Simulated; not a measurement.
## Relativity along a family in space group Fm-3m

All-electron LAPW with PBE. Each compound is solved scalar-relativistically and non-relativistic at one fixed cell (conventional cell and sites; prototypes and MP cells are computed structures that needn't be known phases). Gaps are the smallest over the k mesh and a high-symmetry path, and those under 0.4 eV may close elsewhere:

CaSe: a = 5.91 Å, b = 5.91 Å, c = 5.91 Å; Ca 4a (0.000 0.000 0.000), Se 4b (0.500 0.000 0.000); 7×7×7 mesh, smearing 0.01 eV, COD 1010880, reported, may be off
LaSe: a = 6.05 Å, b = 6.05 Å, c = 6.05 Å; La 4a (0.000 0.000 0.000), Se 4b (0.500 0.000 0.000); 7×7×7 mesh, smearing 0.02 eV, COD 1537354, reported
YbSe: a = 5.87 Å, b = 5.87 Å, c = 5.87 Å; Yb 4a (0.000 0.000 0.000), Se 4b (0.500 0.000 0.000); 11×11×11 mesh, smearing 0.08 eV, COD 1010894, reported, may be off
BiSe: a = 5.99 Å, b = 5.99 Å, c = 5.99 Å; Bi 4a (0.000 0.000 0.000), Se 4b (0.500 0.000 0.000); 8×8×8 mesh, smearing 0.01 eV, COD 9008603, reported

Where the f shell is localised, expect the real compound to differ from this run without U.

```tsv
compound	largest Z	P scalar (GPa)	P non-relativistic less P scalar (GPa)	gap scalar (eV)	gap non-relativistic (eV)
CaSe	34	1.2	?	2.03	2.01
LaSe	57	2.2	?	none	none
YbSe	70	-0.3	+8.14	none	1.13
BiSe	83	5.9	?	none	none
```

**Question.** Fill in "P non-relativistic less P scalar (GPa)" for the row "LaSe".

**Answer.** +2.48.

**Question.** What belongs in the row "BiSe", column "P non-relativistic less P scalar (GPa)"?

**Answer.** +1.99.

**Question.** What belongs in the row "CaSe", column "P non-relativistic less P scalar (GPa)"?

**Answer.** +0.28.

Timing: 8 timed runs behind this (inputs of 2 atoms) needed 5.1 to 47 s of wall time each (median 19 s), on one thread of Arm Neoverse V1 or Intel Xeon Platinum 8259CL (Skylake/Cascade Lake), where recorded. Launch command of the longest: `dft run input.yaml --threads 1 --pin off --max-ram 2048MiB --backend cpu --events-out ev --progress --plain --runs-dir out`. Some hosts were shared, so the times are rough. The program was a development build.
